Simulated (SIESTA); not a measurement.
The system is SnS.

```
Sn S
1.0
    11.20000    0.00000    0.00000
     0.00000    3.98700    0.00000
     0.00000    0.00000    4.33400
Sn S
4 4
Direct
  0.88060 0.75000 0.88020
  0.61940 0.25000 0.38020
  0.38060 0.75000 0.61980
  0.11940 0.25000 0.11980
  0.14920 0.75000 0.52070
  0.35080 0.25000 0.02070
  0.64920 0.75000 0.97930
  0.85080 0.25000 0.47930
```

Base run:

* Program: SIESTA 5.4.2
* Functional: SOGGA
* Potentials or basis: PseudoDojo 0.4 standard (PBEsol files)
* Basis: DZP (energy shift 0.002 Ry)
* Grid cutoff: 500 Ry
* Energy shift: 0.002 Ry
* k mesh: 3 × 7 × 6
* Occupations: fermi-dirac, width 0.05 eV
* Spin: no spin polarisation

Its results: band gap on the k mesh 0.87 eV, direct; pressure -0.2 GPa; largest force 0.362 eV/Å.

Question: The run is repeated on the same cell with these changes: functional from SOGGA to PBE; potentials or basis from PseudoDojo 0.4 standard (PBEsol files) to SG15 1.2 NC or PseudoDojo by element (PBE files). What comes out?

Answer: Band gap on the k mesh 0.97 eV, indirect (least direct gap 1.11 eV); pressure 3.9 GPa; largest force 0.503 eV/Å.

Caveats: semicore shells carry a single zeta, which can move pressures by several GPa and volumes by a few percent; spin-orbit coupling is left out, which moves the levels of the heavy elements; the mesh misses the band edges, which the band path finds closer together; the basis of atomic orbitals isn't converged, which shifts pressures, moduli and gaps; the potentials were made for another functional, which shifts forces and pressure (some runs).

Wall-clock times with 8 atoms in the input: PBE band structure, 2 min; SOGGA band structure, 2.3 min. They ran on one thread of Arm Neoverse V1. Launch command of the longer: `siesta < SnS.fdf > SnS.out 2>&1`. Each time covers all that its run computed. The hosts were shared, so the times are rough.
